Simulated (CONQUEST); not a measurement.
The system is MgO.

```
Mg O
1.0
     2.96561    0.00000    0.00000
     0.00000    2.96561    0.00000
     0.00000    0.00000    4.19400
Mg O
2 2
Cartesian
  0.0000 0.0000 0.0000
  1.4828 1.4828 2.0970
  0.0000 0.0000 2.0970
  1.4828 1.4828 0.0000
```

The cell is a database's computed one.

Base run:

```yaml
Program: CONQUEST 1.3
Functional: revPBE
Potentials_or_basis: PseudoDojo NC PBE, DZP, grid cutoff 120 Ha
k_mesh: 8 × 8 × 5
Occupations: fermi-dirac, width 0.05 eV
Spin: no spin polarisation
```

Its results: band gap on the k mesh 4.91 eV.

**Question.** The run is repeated on the same cell with these changes: functional from revPBE to PBEsol; potentials or basis from PseudoDojo NC PBE, DZP, grid cutoff 120 Ha to PseudoDojo NC PBEsol, SZ, grid cutoff 100 Ha. What comes out?

**Answer.** Band gap on the k mesh 2.37 eV.

Caveats: an odd mesh through Γ misses points on the zone boundary, where band edges often lie; the basis of atomic orbitals isn't converged, which shifts pressures, moduli and gaps; the atomic basis is small (some runs); the run breaks the cell's symmetry a little (some runs).

Timing: of two timed runs behind this, the shorter needed 11 s of wall time and the longer 55 s, on one thread of AMD EPYC 9R45 (Zen 5). Of these: PBEsol single point, 11 s. Launch command of the longer: `Conquest, then PostProcessCQ with the Process lines added to Conquest_input`. The hosts were shared with other jobs.
